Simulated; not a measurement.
The system is ZnFe3C.

```
Zn Fe C
1.0
     3.77289    0.00000    0.00000
     0.00000    3.77289    0.00000
     0.00000    0.00000    3.77289
Zn Fe C
1 3 1
Direct
  0.00000 0.00000 0.00000
  0.50000 0.50000 0.00000
  0.00000 0.50000 0.50000
  0.50000 0.00000 0.50000
  0.50000 0.50000 0.50000
```

The cell comes from a database or a generator and needn't be the stable form of this composition.

Base run:

| Quantity | Value |
| --- | --- |
| Program | unnamed code |
| Functional | PBE |
| Potentials or basis | built-in PAW |
| Cutoff | 420 eV (not typed: the program's choice for these potentials) |
| k mesh | 7 × 7 × 7 |
| Occupations | fermi-dirac, width 0.05 eV |
| Spin | no spin polarisation |

Its results: band gap on the k mesh none (metal or under the smearing width); pressure -6.2 GPa.

Problem. The run is repeated on the same cell with these changes: spin from no spin polarisation to collinear spin, random start. What comes out?

Solution. Band gap on the k mesh none (metal or under the smearing width); pressure -1.0 GPa; net moment -4.10 μB per cell; site moments Zn +0.06; Fe -1.35; C +0.12 μB.

Caveats: the starting moments weren't kept (some runs).

Cost: of two timed runs behind this (PBE single point; inputs of 5 atoms), the shorter took 2 s of wall time and the longer 29 s, on 2 threads of Intel Xeon Platinum 8259CL (Skylake/Cascade Lake). The hosts were shared, and the program was a development build.
